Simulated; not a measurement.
Write the native input for the program that does the following.

```
Task                                : band structure
Functional                          : LDA
Potentials or basis                 : built-in PAW
Cutoff                              : 420 eV (not typed: the program's choice for these potentials)
k mesh                              : 9 × 9 × 9
Occupations                         : fermi-dirac, width 0.05 eV
Spin                                : collinear spin, ferromagnetic start
Starting moments                    : [7.0, 0.0, 0.0, 0.0, 1.0] μB
Path                                : [["G", "X", "Y", "S", "G", "Z", "S1", "N", "P", "Y1", "Z"], ["X", "P"]]
Points for each segment of the path : 14
```

The system is EuNiGe3.

```xyz
5
Lattice="-2.1658 2.1658 4.9065 2.1658 -2.1658 4.9065 2.1658 2.1658 -4.9065" Properties=species:S:1:pos:R:3 pbc="T T T"
Eu    0.0000    0.0000    0.0160
Ge    0.0000    0.0000    5.7228
Ge    0.0000    2.1658    2.4275
Ge    2.1658    0.0000    2.4275
Ni    0.0000    0.0000    3.3947
```

The cell is a database's computed one.

One way to write it, as run:

input.yaml

```yaml
crystal:
  lattice:
    - [-2.16576158, 2.16576158, 4.90647987]
    - [2.16576158, -2.16576158, 4.90647987]
    - [2.16576158, 2.16576158, -4.90647987]
  atoms:
    - { symbol: Eu, position: [0.00163299, 0.00163299, 0.0], spin: 7.0 }
    - { symbol: Ge, position: [0.58318451, 0.58318451, 0.0] }
    - { symbol: Ge, position: [0.74737291, 0.24737291, 0.5] }
    - { symbol: Ge, position: [0.24737291, 0.74737291, 0.5] }
    - { symbol: Ni, position: [0.34593768, 0.34593768, 0.0], spin: 1.0 }
hamiltonian:
  xc: lda
  pseudopotentials: { kind: paw }
magnetization:
  spin_polarized: true
kpoints:
  mp_grid: { grid: [9, 9, 9] }
  band_path:
    path:
      - [[0.0, 0.0, 0.0], [0.0, 0.0, 0.5], [-0.0974207014, 0.0974207014, 0.5], [-0.2987103507, 0.2987103507, 0.2987103507], [0.0, 0.0, 0.0], [0.5, 0.5, -0.5], [0.2987103507, 0.7012896493, -0.2987103507], [0.0, 0.5, 0.0], [0.25, 0.25, 0.25], [0.5, 0.5, -0.0974207014], [0.5, 0.5, -0.5]]
      - [[0.0, 0.0, 0.5], [0.25, 0.25, 0.25]]
    npoints: 14
scf:
  occupations: { method: fermi_dirac, width: 0.05 }
  n_extra_bands: 12
output:
  forces: true
  stress: true
  eigenvalues: true
  fatbands: true
```

Potentials or basis: built-in PAW.

Command:

```console
$ dft run input.yaml --threads 2 --pin off --max-ram 5632MiB --backend cpu --events-out ev --progress --plain --runs-dir out
```

It gave:

| Item | Value |
| --- | --- |
| Pressure | -5.6 GPa |
| Largest force | 0.235 eV/Å |
| Band gap on the k mesh | none (metal or under the smearing width) |
| Net moment | 6.75 μB per cell |
| Absolute moment | 6.93 μB per cell |
| Site moments | Eu +6.67; Ge -0.01; Ni -0.02 μB |

Caveat: spin-orbit coupling is left out, which moves the levels of the heavy elements; without U or exact exchange the f levels are misplaced, which can close gaps and shift moments and volumes; the PAW data sets come from PBE, with cores solved anew for the run's functional, which leaves a small shift of forces and pressure.

Run time: 91 s on 2 threads of Intel(R) Xeon(R) 6975P-C (Granite Rapids) (shared host), peak memory 0.94 GiB.
